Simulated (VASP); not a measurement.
# Optical spectrum of independent particles for 8 compounds in the rock-salt structure

PBE, independent-particle dielectric function, VASP 6.6.1. Cutoff, mesh and other numerical settings are chosen for each system.

| System | ε at zero frequency, electronic | Direct gap on the mesh (eV) |
|---|---|---|
| PbS | 17.69 | 0.36 |
| LiCl | 3.25 | 6.34 |
| NaCl | ? | ? |
| KCl | 2.55 | 5.19 |
| RbCl | 2.57 | 5.05 |
| AgCl | 5.31 | 3.31 |
| MgSe | 7.11 | 2.60 |
| CaSe | 6.12 | 2.95 |

What does the same calculation give for NaCl?

## Answer

ε at zero frequency, electronic: 2.74; Direct gap on the mesh (eV): 5.21.

Limits: The pull between electron and hole is left out; the onset follows the functional's gap, which semilocal functionals make too small; the meshes are coarse for spectra: peaks stand apart that denser ones merge, and ε at zero frequency can come out too high, most of all with small gaps; spin-orbit coupling is left out, which matters most with heavy elements.

## Input for KCl

INCAR:
```
PREC = Accurate ; ENCUT = 300
ISMEAR = 0 ; SIGMA = 0.02
EDIFF = 1E-7 ; LASPH = T
KPAR = 4 ; LWAVE = T
LCHARG = F ; LOPTICS = T
ALGO = Normal ; NBANDS = 24
NEDOS = 2000 ; CSHIFT = 0.1
GGA = PE
```

KPOINTS:
```
k-points
0
Gamma
  12 12 12
```

POSCAR:
```
KCl
1.0
    0.0000000000      3.1464700000      3.1464700000
    3.1464700000      0.0000000000      3.1464700000
    3.1464700000      3.1464700000      0.0000000000
K Cl
1 1
Direct
    0.0000000000      0.0000000000      0.0000000000
    0.5000000000      0.5000000000      0.5000000000
```

Commands:
```
cat potpaw_PBE.64/K_sv/POTCAR potpaw_PBE.64/Cl/POTCAR > POTCAR
mpirun -np 4 vasp_std > vasp.out
```

Cost: 8 timed runs behind this (inputs of 2 atoms) needed 2.9 s to 2.3 min of wall time each (median 7.5 s), on 4 MPI ranks of various AMD EPYC and Intel Xeon processors. The hosts were shared with other jobs, which can slow a run.
